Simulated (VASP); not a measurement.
SrAs2Pd2:

```
CELL_PARAMETERS angstrom
-2.19903 2.19903 5.15455
2.19903 -2.19903 5.15455
2.19903 2.19903 -5.15455
ATOMIC_POSITIONS crystal
Sr 0.00000 0.00000 0.00000
As 0.62379 0.62379 0.00000
As 0.37621 0.37621 0.00000
Pd 0.75000 0.25000 0.50000
Pd 0.25000 0.75000 0.50000
```

The cell is a database's computed one.

* Program: VASP 6.6.1
* Task: relaxation of cell and atoms
* Functional: LDA
* Potentials or basis: VASP PAW LDA potentials, release 64 (Sr_sv, As, Pd)
* Cutoff: 600 eV
* k mesh: 12 × 12 × 12
* Occupations: methfessel-paxton, width 0.1 eV
* Spin: no spin polarisation

At the start: pressure -5.3 GPa; volume 19.94 Å³/atom.

How do energy, volume and symmetry change on relaxing?

Over 9 steps the energy falls by 18.3 meV/atom and the volume is 18.90 Å³/atom (-5.2 %); space group I4/mmm (No. 139, to 0.05 Å).

The path:
| step | energy change (eV) | largest force (eV/Å) | pressure (GPa) | volume (Å³) |
| --- | --- | --- | --- | --- |
| 1 | 0.0000 | 0.3340 | -5.28 | 99.70 |
| 2 | -0.0172 | 0.5118 | 5.69 | 90.51 |
| 3 | -0.0912 | 0.0700 | -0.10 | 94.67 |
| 4 | -0.0912 | 0.0789 | 0.01 | 94.57 |
| 5 | -0.0916 | 0.0386 | 0.05 | 94.49 |
| 6 | -0.0917 | 0.0088 | 0.07 | 94.43 |
| 7 | -0.0917 | 0.0036 | -0.05 | 94.54 |
| 8 | -0.0917 | 0.0022 | -0.06 | 94.53 |
| 9 | -0.0917 | 0.0004 | -0.04 | 94.51 |

Final structure:
```
Sr As Pd
1.0
    -2.15902    2.15902    5.06884
     2.15902   -2.15902    5.06884
     2.15902    2.15902   -5.06884
Sr As Pd
1 2 2
Direct
  0.00000 0.00000 0.00000
  0.62402 0.62402 0.00000
  0.37598 0.37598 0.00000
  0.75000 0.25000 0.50000
  0.25000 0.75000 0.50000
```

Cost: the LDA cell relaxation behind this (5 atoms in its input) needed 13 min of wall time on 2 MPI ranks of Intel Xeon 6975P-C (Granite Rapids). Command: `mpirun -np 2 vasp_std > vasp.out`. The host was shared with other jobs.
